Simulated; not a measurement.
A plane-wave DFT run (scalar-relativistic PAW potentials unless the input names others): input and command.

```yaml
crystal:
  lattice:
    - [2.65967128, 0.0, 0.0]
    - [0.0, 3.0070355, 0.0]
    - [0.0, 0.0, 6.05209869]
  atoms:
    - { symbol: V, position: [0.0, 0.5, 0.1232253535], spin: 1.7 }
    - { symbol: V, position: [0.5, 0.0, 0.8767746465], spin: 1.7 }
    - { symbol: Cl, position: [0.5, 0.5, 0.346825399] }
    - { symbol: Cl, position: [0.0, 0.0, 0.653174601] }
    - { symbol: O, position: [0.5, 0.5, 0.9537872198] }
    - { symbol: O, position: [0.0, 0.0, 0.0462127802] }
basis:
  ecutwfc: 420
kpoints:
  mp_grid: { grid: [8, 8, 4] }
hamiltonian:
  xc: pbe
  dispersion: d3bj
  hubbard: { sites: [{ species: V, l: d, u_eff: 3.25 }] }
scf:
  occupations: { method: gaussian, width: 0.02 }
  max_iter: 75
output:
  forces: true
  eigenvalues: true
  stress: true
magnetization:
  spin_polarized: true
```

```bash
dft run input.yaml --threads 2 --pin off --max-ram 5120MiB --backend cpu --events-out ev --progress --plain --runs-dir out
```

Abridged log:
```
V: projections on atomic orbitals take those of the free atom [Ne] 3s2 3p6 3d3 4s2, of charge +0.00 (hamiltonian.pseudopotentials.projection_atoms); the dataset's partial waves leave at most 5.8e-7 of an orbital's norm unspanned inside its sphere
Cl: projections on atomic orbitals take those of the free atom [Ne] 3s2 3p5, of charge +0.00 (hamiltonian.pseudopotentials.projection_atoms); the dataset's partial waves leave at most 2.1e-7 of an orbital's norm unspanned inside its sphere
O: projections on atomic orbitals take those of the free atom [He] 2s2 2p4, of charge +0.00 (hamiltonian.pseudopotentials.projection_atoms); the dataset's partial waves leave at most 1.9e-8 of an orbital's norm unspanned inside its sphere
Pseudopotentials: kind: paw
Pseudopotential: V, paw, valence charge 13, recommended cutoff 420 eV (normal)
Pseudopotential: Cl, paw, valence charge 7, recommended cutoff 420 eV (normal)
Pseudopotential: O, paw, valence charge 6, recommended cutoff 420 eV (normal)
Functional definition: PBE
Crystal: 6 atoms, lattice volume = 48.403 Å³
Basis set: ecut = 420 eV, 947 PW (Γ), exchange–correlation on 36×48×90 points (8 copies of the dense FFT grid, shifted against one another)
Bands: 34, of which v1, the nominal top of the filled ones, is band 26 counted from 1 (25 counted from 0)
Symmetry: 8 space group operations
Space group: Pmmn (ITA 59), of the structure as read, at distance tolerance 3.6e-5 Å
Magnetic group: BNS 59.405 (UNI 503), of the structure as read, at distance tolerance 3.6e-5 Å
k-points: 75 of 256
Initial density: superposition of atomic densities (chi_scale 0.1, normalization cell, long waves kept (reshape's long-wave potential 0.18 eV rms))
Starting moments: Σ|m| = 3.4 μB on 2 of 6 sites
Initial wavefunctions: pseudopotential atomic-orbital guess
Functional: x = pbe(κ = 0.804, μ = 0.21951497), c = pbe(β = 0.06672455)
SCF iter   1: F=—  HF=-9110.994855 eV  |F-HF|=—  |Δ(HF+E_count)|=         —  Δρ=1.77e-1 (↑1.77e-1 ↓1.63e-1) dr2=1.50e2  dr2_m=1.59e-1  M=3.125 μB ∫|m|=3.659 μB  β_m=1.00  ethr=3.10e-3  ⟨swp⟩=8.4  Hψ=25307  notcnv=0
spin=Collinear: Kerker preconditioning applied to the charge; magnetization (m = ρ↑ − ρ↓) channel mixes plain (no charge-response kernel on spin).
SCF iter   2: F=—  HF=-9100.506016 eV  |F-HF|=—  |Δ(HF+E_count)|=    1.05e1  Δρ=7.45e-2 (↑7.45e-2 ↓6.61e-2) dr2=3.58e1  dr2_m=8.28e-2  M=3.499 μB ∫|m|=3.746 μB  β_m=1.00  ethr=3.10e-3  ⟨swp⟩=3.8  Hψ=12015  notcnv=0  defer=443
SCF iter   3: F=—  HF=-9096.758524 eV  |F-HF|=—  |Δ(HF+E_count)|=    3.75e0  Δρ=3.28e-2 (↑3.28e-2 ↓3.16e-2) dr2=9.38e0  dr2_m=1.71e-2  M=3.578 μB ∫|m|=3.670 μB  β_m=0.30  ethr=3.10e-3  ⟨swp⟩=3.4  Hψ=10469  notcnv=0  defer=426
SCF iter   4: F=—  HF=-9095.217386 eV  |F-HF|=—  |Δ(HF+E_count)|=    1.54e0  Δρ=3.10e-2 (↑3.10e-2 ↓2.46e-2) dr2=1.21e0  dr2_m=2.25e-2  M=3.747 μB ∫|m|=3.790 μB  β_m=0.30  ethr=3.10e-3  ⟨swp⟩=3.4  Hψ=9869  notcnv=0  defer=410
SCF iter   5: F=—  HF=-9095.010027 eV  |F-HF|=—  |Δ(HF+E_count)|=   2.07e-1  Δρ=1.11e-2 (↑1.11e-2 ↓1.01e-2) dr2=1.49e-1  dr2_m=1.34e-2  M=3.789 μB ∫|m|=3.829 μB  β_m=1.00  ethr=2.33e-3  ⟨swp⟩=3.6  Hψ=10338  notcnv=0  defer=405
SCF iter   6: F=—  HF=-9095.063980 eV  |F-HF|=—  |Δ(HF+E_count)|=   5.40e-2  Δρ=7.92e-3 (↑7.25e-3 ↓7.92e-3) dr2=6.73e-2  dr2_m=4.96e-3  M=3.933 μB ∫|m|=3.967 μB  β_m=1.00  ethr=2.86e-4  ⟨swp⟩=3.1  Hψ=7636  notcnv=0  defer=405
SCF iter   7: F=—  HF=-9095.085611 eV  |F-HF|=—  |Δ(HF+E_count)|=   2.16e-2  Δρ=2.40e-3 (↑2.40e-3 ↓1.86e-3) dr2=7.71e-3  dr2_m=4.26e-4  M=3.961 μB ∫|m|=3.996 μB  β_m=1.00  ethr=1.29e-4  ⟨swp⟩=2.9  Hψ=8460  notcnv=0  defer=405
SCF iter   8: F=—  HF=-9095.109552 eV  |F-HF|=—  |Δ(HF+E_count)|=   2.39e-2  Δρ=1.98e-3 (↑1.98e-3 ↓1.32e-3) dr2=4.81e-3  dr2_m=1.77e-4  M=3.970 μB ∫|m|=4.005 μB  β_m=0.30  ethr=1.48e-5  ⟨swp⟩=2.9  Hψ=8766  notcnv=0  defer=403
Mixer restart at iter 8: flushing history
spin-set hold released at iteration 8 (site moments contracting): the magnetisation degrees of freedom join the quasi-Newton model from the next iteration; the mixer history was flushed
   ...
SCF iter  10: F=—  HF=-9095.153124 eV  |F-HF|=—  |Δ(HF+E_count)|=   2.80e-2  Δρ=2.00e-3 (↑2.00e-3 ↓8.47e-4) dr2=1.49e-3  dr2_m=5.16e-4  M=4.000 μB ∫|m|=4.032 μB  β_m=0.62  ethr=6.17e-6  ⟨swp⟩=3.3  Hψ=10217  notcnv=0  defer=403
SCF iter  11: F=—  HF=-9095.156231 eV  |F-HF|=—  |Δ(HF+E_count)|=   3.11e-3  Δρ=1.26e-3 (↑1.26e-3 ↓6.67e-4) dr2=5.94e-4  dr2_m=2.64e-4  M=4.000 μB ∫|m|=4.030 μB  β_m=0.81  ethr=2.87e-6  ⟨swp⟩=2.3  Hψ=8766  notcnv=0  defer=395
SCF iter  12: F=—  HF=-9095.156894 eV  |F-HF|=—  |Δ(HF+E_count)|=   6.63e-4  Δρ=4.59e-4 (↑4.59e-4 ↓2.30e-4) dr2=1.45e-4  dr2_m=2.63e-5  M=4.000 μB ∫|m|=4.029 μB  β_m=0.88  ethr=1.14e-6  ⟨swp⟩=2.2  Hψ=8222  notcnv=0  defer=395
SCF iter  13: F=—  HF=-9095.157016 eV  |F-HF|=—  |Δ(HF+E_count)|=   1.22e-4  Δρ=9.62e-5 (↑9.62e-5 ↓8.29e-5) dr2=1.68e-5  dr2_m=5.93e-7  M=4.000 μB ∫|m|=4.028 μB  β_m=0.81  ethr=2.79e-7  ⟨swp⟩=2.3  Hψ=8661  notcnv=0  defer=391
SCF iter  14: F=—  HF=-9095.157010 eV  |F-HF|=—  |Δ(HF+E_count)|=   5.84e-6  Δρ=8.39e-5 (↑8.39e-5 ↓3.59e-5) dr2=2.94e-6  dr2_m=8.70e-7  M=4.000 μB ∫|m|=4.028 μB  β_m=0.90  ethr=3.24e-8  ⟨swp⟩=2.0  Hψ=8116  notcnv=0  defer=391
SCF iter  15: F=—  HF=-9095.157013 eV  |F-HF|=—  |Δ(HF+E_count)|=   2.80e-6  Δρ=1.59e-5 (↑1.59e-5 ↓1.51e-5) dr2=7.76e-7  dr2_m=3.98e-8  M=4.000 μB ∫|m|=4.028 μB  β_m=0.88  ethr=5.65e-9  ⟨swp⟩=2.1  Hψ=8204  notcnv=0  defer=391
SCF iter  16: F=—  HF=-9095.157013 eV  |F-HF|=—  |Δ(HF+E_count)|=   1.10e-7  Δρ=1.34e-5 (↑1.34e-5 ↓9.86e-6) dr2=1.15e-7  dr2_m=3.97e-8  M=4.000 μB ∫|m|=4.028 μB  β_m=0.94  ethr=1.49e-9  ⟨swp⟩=2.1  Hψ=5821  notcnv=0  defer=391
SCF iter  17: F=-9095.157013 eV  HF=-9095.157013 eV  |F-HF|=1.12e-8  |Δ(HF+E_count)|=   3.57e-8  Δρ=2.19e-6 (↑2.17e-6 ↓2.19e-6) dr2=1.38e-8  dr2_m=5.32e-10  M=4.000 μB ∫|m|=4.028 μB  ethr=1.92e-10  ⟨swp⟩=11.7  Hψ=24299  notcnv=0
SCF 1 converged in 17 iterations: F = -9095.157013 eV  dr2 = 1.38e-8
SCF converged after 17 iterations
Magnetization: 4.0000 μB (28.0000 up, 24.0000 down)
Absolute magnetization: 4.0268 μB (∫|ρ↑−ρ↓|, with the PAW one-centre terms)
Spin contamination: 0.0261 ħ² per cell (⟨S²⟩ above its minimum at these occupations)
Per-site moments (μB) at R_I (Å): [(1.08660245, 0.64931789), (1.08660245, 0.64931789), (0.05974898, 0.78263623), (0.05974898, 0.78263623), (0.06096746, 0.64931789), (0.06096746, 0.64931789)]
Free energy (F): -9095.157013 eV
Harris-Foulkes:  -9095.157013 eV  (|F-HF|=1.12e-8)
Internal energy: -9095.156731 eV  (E = F + TS)
E sigma→0 (E₀):  -9095.156872 eV
Entropy (-TS):   -0.000282 eV (-0.047 meV/atom)
Fermi energy:    21.261690 eV
  E_disp       = -2.960406  (pairwise vdW)
--- Forces (eV/Å), atoms counted from 1 ---
  atom   1  V      0.00000000     0.00000000     9.62925773
  atom   2  V      0.00000000     0.00000000    -9.62925773
  atom   3  Cl     0.00000000     0.00000000    13.66883591
  atom   4  Cl     0.00000000     0.00000000   -13.66883591
  atom   5  O      0.00000000     0.00000000    -4.25011162
  atom   6  O      0.00000000     0.00000000     4.25011162
--- Stress (GPa, compression-positive) ---
      333.203843       0.000000       0.000000
        0.000000     325.004151       0.000000
        0.000000       0.000000     296.245574
  P = ⅓ Tr σ = 318.1512 GPa (3181.512 kbar)
Occupation matrices written to <dir>
```

**Question.** The run was meant for a cell not far from equilibrium. Find the fault.

**Answer.** The fault is a lattice far too small (lattice vectors times 0.800). Setting it back cures it. The run converged all the same, with an energy at zero smearing 4.5 eV/atom above the reference's, pressure 318.15 GPa, largest force 13.669 eV/Å, no gap on the mesh, so convergence alone doesn't show that an input is right. A reference run of the cell with lattice vectors 3.3246 0.0000 0.0000; 0.0000 3.7588 0.0000; 0.0000 0.0000 7.5651 Å and the atoms in their places converged, and the end of its own relaxation has pressure 2.55 GPa, largest force 0.005 eV/Å, gap on the mesh 1.61 eV (its cell was held, or driven to that pressure on purpose).

Time: 15 s on 2 threads of Arm Neoverse V2, on a shared host, peak memory 0.56 GiB.